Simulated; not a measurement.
Sc2Si2O7 (started from an entry of an open crystallographic database), relaxed with r2SCAN. Space group C2/m (No. 12), monoclinic; a = 6.514 Å, b = 8.499 Å, c = 4.688 Å, β = 102.8° in the conventional setting, 11.50 Å³ an atom. Sc has 6 O at 2.09–2.19 Å; Si has 4 O at 1.61–1.63 Å; O has 2 Si at 1.61 Å; O has 1 Si at 1.63 Å and 2 Sc at 2.10 Å; O has 1 Si at 1.63 Å and 2 Sc at 2.09–2.19 Å.

The questions ask for values computed with an electronic-structure code on this geometry. (Simulation; spin polarisation is off.)

Given (6×6×6 mesh): With r2SCAN the valence top lies at Γ and the conduction bottom at Y, 4.95 eV higher; the smallest vertical gap, at Y, is 5.13 eV.

Task: How does the gap change from r2SCAN to HSE06 (4×4×4)?

Result: The HSE06 gap is indirect, 6.39 eV (Γ to Y), below the direct gap of 6.58 eV at Y. The gap differs by +1.44 eV from r2SCAN's.

Task: Estimate the gap with DDH-PBE0 on 4×4×4.

Result: The DDH-PBE0 gap is indirect, 7.52 eV (Γ to Y), below the direct gap of 7.72 eV at Y. The share of exact exchange is 0.281. The gap differs by +2.57 eV from r2SCAN's.

Task: How does the gap change from r2SCAN to PBE0 (4×4×4)?

Result: PBE0 gives an indirect gap of 7.16 eV, from Γ to Y; the least direct gap is 7.36 eV at Y. The gap differs by +2.21 eV from r2SCAN's.

Task: What does LC-ωPBE give for the gap (4×4×4 mesh)?

Result: The LC-ωPBE gap is indirect, 12.20 eV (Γ to Y), below the direct gap of 12.43 eV at Y. The gap differs by +7.25 eV from r2SCAN's.

Task: Order these levels by the gap that they give, smallest first.
A. PBE0
B. LDA
C. PBE
D. r2SCAN
E. LC-ωPBE
F. HSE06
G. DDH-PBE0

Result: B (4.28 eV), C (4.41 eV), D (4.95 eV), F (6.39 eV), A (7.16 eV), G (7.52 eV), E (12.20 eV).

Task: How strongly does the crystal screen a field with clamped ions (PBE)?

Result: The clamped-ion dielectric constant comes out as a tensor with principal values 3.37, 3.59, 3.70. Born charges, averaged over directions: Sc +3.74, Si +3.67, O -2.19 to -2.00 e.

Task: Relaxed again with PBEsol, is the cell stable at the zone centre, and where do its optical modes lie?

Result: All optical modes at Γ are real, from 136 to 1128 cm⁻¹ without the longitudinal term; this says nothing of other wave vectors. With the long-range field the highest mode reaches 1189 cm⁻¹.

Task: Going by these computed values, what does each step up buy?

Result: r2SCAN covers 27 % of the step from PBE to HSE06, while HSE06 needs about 7 times r2SCAN's cost (on a coarser mesh). Among these functionals the gap stays indirect.

The meshes of the hybrids are coarse, so their gaps aren't converged to the digits shown.

Timing: 12 timed runs behind this took 9.8 s to 4.3 min of wall time each (median 70 s), on 4 threads of Arm Neoverse V1. Of these: LDA single point (11 atoms), 9.8 s; r2SCAN single point (11 atoms), 20 s; PBE relaxation (11 atoms), 32 s; r2SCAN relaxation (11 atoms), 50 s; HSE06 single point (11 atoms), 2.3 min; PBEsol phonon run, 4.3 min. Launch command: `dft run input.yaml --threads 4 --pin off --max-ram 7372MiB --backend cpu --events-out ev --progress --plain --runs-dir out`. Each time covers all that its run computed. The hosts were shared, so the times are rough. The program was a development build.
